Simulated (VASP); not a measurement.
Runs of VASP 6.6.1 on HBr. The typed cell holds 4 atoms: a = 4.094 Å, b = 4.094 Å, c = 5.614 Å, α = 90.00°, β = 90.00°, γ = 83.27°. 

```tsv
cell	gap on the mesh (eV)	pressure (GPa)	largest force (eV/Å)
all H atoms moved +0.075 Å, as atom 1 along Cartesian [1 1 1]	4.86	4.1	(b)
all H atoms moved +0.087 Å, as atom 1 along Cartesian [1 1 1]	4.87	(a)	4.17
all H atoms moved -0.050 Å, as atom 1 along Cartesian [1 1 1]	4.68	(c)	1.67
all H atoms moved +0.100 Å, as atom 1 along Cartesian [1 1 1]	4.87	4.7	4.59
```

Alike in all rows: task single point; level PBE+D3(BJ); potentials or basis VASP PAW PBE potentials, release 64 (H, Br); no spin polarisation; k mesh 6 × 6 × 4; cutoff (eV) 520; smearing gaussian 0.05 eV.

**Question.** Fill in the values left out.

**Answer.** (a) 4.4; (b) 3.77; (c) 1.7.

Caveats: forces of over 1 eV/Å show positions far from the minimum, so gaps and moduli don't describe the material at rest.

A k mesh can miss the band edges, and the runs leave out spin-orbit coupling on Br.

Run times: 4 timed runs behind this (PBE+D3(BJ) single point; inputs of 4 atoms) needed 34 to 37 s of wall time each, on one MPI rank of Intel Xeon 6975P-C (Granite Rapids). Launch command: `mpirun -np 1 vasp_std > vasp.out`. The hosts were shared with other jobs.
